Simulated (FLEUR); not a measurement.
Crystal: MnI2.

```
I Mn
1.0
     4.16000    0.00000    0.00000
    -2.08000    3.60267    0.00000
     0.00000    0.00000    6.82000
I Mn
2 1
Direct
  0.66667 0.33333 0.75000
  0.33333 0.66667 0.25000
  0.00000 0.00000 0.00000
```

Base run:

```yaml
Program: FLEUR MaX-R8.1 (later development tree)
Functional: PBEsol
Potentials_or_basis: all-electron
Basis: FLAPW
Kmax: 4.1 1/bohr
k_mesh: 7 × 7 × 4
Occupations: fermi-dirac, width 0.05 eV
Spin: collinear spin, ferromagnetic start
Starting_moments: "[0.0, 0.0, 4.001] μB"
```

Its results: band gap on the k mesh 1.12 eV, indirect (least direct gap 1.26 eV); net moment 5.00 μB per cell; site moments I +0.10; Mn +4.45 μB.

Question: The run is repeated on the same cell with these changes: functional from PBEsol to r2SCAN; muffin-tin radii from I 2.57, Mn 2.43 bohr to I 2.65, Mn 2.5 bohr. What comes out?

Answer: Band gap on the k mesh 2.10 eV, indirect (least direct gap 2.25 eV); net moment 5.00 μB per cell; site moments I +0.09; Mn +4.59 μB.

Caveats: spin-orbit coupling is left out, which moves the levels of the heavy elements; an odd mesh through Γ misses points on the zone boundary, where band edges often lie (some runs); the meta-GGA is that of a development version, with a GGA for the radial functions and cores and without core tails (some runs).

Wall-clock times with 3 atoms in the input: PBEsol single point, 1.9 min on 4 MPI ranks of Intel Xeon 6975P-C (Granite Rapids); r2SCAN band structure, 5.7 min on 4 MPI ranks of Intel Xeon at 2.5 GHz (Skylake/Cascade Lake). This isn't a like-for-like benchmark. The hosts were shared with other jobs.
